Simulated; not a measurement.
Li₂H₂SO₅ — 17O NMR of the central transition

Cell: a Materials Project structure (computed, not necessarily an observed phase), taken as it stands.

Space group P2_1 (No. 4); a = 5.5559, b = 4.9040, c = 8.2696 Å, β = 107.11°.

| site | Wyckoff | site symmetry | x | y | z |
| --- | --- | --- | --- | --- | --- |
| Li1 | 2a | 1 | 0.4397 | 0.0106 | 0.6051 |
| Li2 | 2a | 1 | 0.3033 | 0.5010 | 0.9932 |
| H5 | 2a | 1 | 0.0049 | 0.3665 | 0.4404 |
| H6 | 2a | 1 | 0.9697 | 0.6145 | 0.3095 |
| S | 2a | 1 | 0.7067 | 0.4974 | 0.7915 |
| O11 | 2a | 1 | 0.5648 | 0.3874 | 0.6216 |
| O13 | 2a | 1 | 0.0871 | 0.0370 | 0.5982 |
| O14 | 2a | 1 | 0.3990 | 0.8761 | 0.0780 |
| O15 | 2a | 1 | 0.6731 | 0.7997 | 0.7903 |
| O19 | 2a | 1 | 0.9764 | 0.4247 | 0.8286 |

One atom of each set is listed.

All values are calculated (DFT, r2SCAN, plane waves and PAW, scalar-relativistic, 500 eV cutoff, Γ-centred 4×4×3 k-points, Fermi–Dirac smearing 0.02 eV), not measured.

17O has I = 5/2 and Q = -25.58 mb (Pyykkö 2018); at 21.1 T its Larmor frequency is ν₀ = 121.8 MHz. Only the quadrupole interaction is simulated: positions count from each site's isotropic chemical shift, and J coupling is left out, as are shift anisotropy and dipolar coupling, which fast spinning averages.

Q: What does the 17O spectrum (fast magic-angle spinning) show for each site?

A: 

```csv
site,first shell,C_Q (MHz),η,P_Q (MHz),δ_QIS (ppm),breadth (kHz)
O11,"1 S at 1.49 Å, 2 Li at 1.96 Å; also 1 Li at 3.13 Å",-8.79,0.11,8.81,-31.4,8.46
O13,"2 H at 0.98 Å, 1 Li at 1.95 Å; also 1 H at 2.04 Å",8.80,0.85,9.80,-38.8,10.6
O14,"1 S at 1.50 Å, 2 Li at 1.98–2.01 Å; also 2 Li at 3.08–3.15 Å",-8.75,0.07,8.75,-31.0,8.27
O15,"1 S at 1.49 Å, 2 Li at 1.98–2.01 Å",-8.74,0.09,8.75,-30.9,8.29
O19,"1 S at 1.48 Å, 1 Li at 1.96 Å; also 1 H at 1.98 Å, 1 Li at 3.20 Å",-8.66,0.09,8.67,-30.4,8.15
```

δ_QIS = −(ν_Q²/30ν₀²)[I(I+1) − 3/4](1 + η²/3) × 10⁶ ppm with ν_Q = 3|C_Q|/[2I(2I−1)]; it falls as 1/B₀² in ppm, and the breadth as 1/B₀ in kHz.

At O11, O14 and O15 V_zz points along its shortest bond, to S (within 2°) in each case. At O19 V_zz points along the shorter of its two bonds, to S (within 1°).

The largest force is 0.6 eV/Å, so the atoms aren't at the calculated equilibrium and relaxing them would move these values.

The run behind this (20 atoms in its input) took 72 s of wall time on one thread of Arm Neoverse V2. Command: `dft run input.yaml --threads 1 --pin off --max-ram 2560MiB --backend cpu --events-out ev --progress --plain --runs-dir out`. The host was shared, and the program was a development build.
